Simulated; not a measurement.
# AlGaN$_{2}$: course of a relaxation

The calculation used DFT PBEsol, scalar-relativistic, plane waves, PAW. (420 eV cutoff, 12×12×6 k-mesh, Gaussian smearing of 0.02 eV, no spin polarisation)

What was changed: biaxial strain in the a-b plane, c and atoms relaxed: -6.0 %.

Command:

```bash
dft run input.yaml --threads 1 --pin off --max-ram 2560MiB --backend cpu --events-out ev --progress --plain --runs-dir out
```

Input:

```yaml
crystal:
  lattice:
    - [2.9578761931, 0.0, 0.0]
    - [-1.4789380966, 2.5615959245, 0.0]
    - [0.0, 0.0, 5.2798371709]
  atoms:
    - { symbol: Al, position: [0.0, 0.0, 0.9945794058] }
    - { symbol: Ga, position: [0.6666666667, 0.3333333333, 0.4910700564] }
    - { symbol: "N", position: [0.6666666667, 0.3333333333, 0.1178973728] }
    - { symbol: "N", position: [0.0, 0.0, 0.6328531749] }
basis:
  ecutwfc: 420
kpoints:
  mp_grid: { grid: [12, 12, 6] }
hamiltonian:
  xc: pbesol
scf:
  occupations: { method: gaussian, width: 0.02 }
output:
  forces: true
  stress: true
  eigenvalues: true
  write_density: true
  write_potential: true
  elf: true
  volumetric_format: npy
relax:
  adjacent_minimum: "off"
  f_tol: 0.008
  max_steps: 40
  cell: { stress_tol: 0.015, fix: [a, b, gamma] }
```

F is the free energy. Steps run on the plane waves of an earlier cell, but the last one, and at times one on the way, on a freshly chosen basis, so a repeated geometry can differ a little in energy. The held parts of the cell keep their stress, so P needn't end at zero.

Steps:

```csv
step,F − F(1) (eV),largest force component (eV/Å),V (Å³/atom),P (GPa)
1,0.0000,0.554,10.001,21.53
2,-0.0105,0.409,9.969,22.06
3,-0.0206,0.071,9.938,22.13
4,-0.0206,0.028,9.948,21.89
5,-0.0207,0.001,9.947,21.92
6,-0.0199,0.001,9.947,21.89
7,-0.0199,0.000,9.946,21.91
8,-0.0199,0.000,9.946,21.91
```

Relaxed structure:

```cif
data_structure
_symmetry_space_group_name_H-M 'P 1'
_symmetry_Int_Tables_number 1
_cell_length_a 2.9579
_cell_length_b 2.9579
_cell_length_c 5.2509
_cell_angle_alpha 90.000
_cell_angle_beta 90.000
_cell_angle_gamma 120.000
_cell_volume 39.79
loop_
_atom_site_label
_atom_site_type_symbol
_atom_site_fract_x
_atom_site_fract_y
_atom_site_fract_z
_atom_site_occupancy
Al1 Al 0.00000 0.00000 0.99197 1
Ga1 Ga 0.66667 0.33333 0.48777 1
N1 N 0.66667 0.33333 0.12077 1
N2 N 0.00000 0.00000 0.63589 1
```

Symmetry: P3m1, No. 156, trigonal system. Conventional cell: a = 2.958 Å, b = 2.958 Å, c = 5.251 Å, α = 90.00°, β = 90.00°, γ = 120.00°. Al (site symmetry 3m) is surrounded by 4 N at 1.84 to 1.87 Å. Around Ga (site symmetry 3m) lie 4 N at 1.88 to 1.93 Å. N (site symmetry 3m) is surrounded by 3 Al at 1.84 Å and 1 Ga at 1.93 Å. N (site symmetry 3m) has 1 Al at 1.87 Å and 3 Ga at 1.88 Å as nearest neighbours.

The run converged. It took 55 s on 1 thread of Intel(R) Xeon(R) Platinum 8488C (Sapphire Rapids), with other jobs on the host, peak memory 0.45 GiB.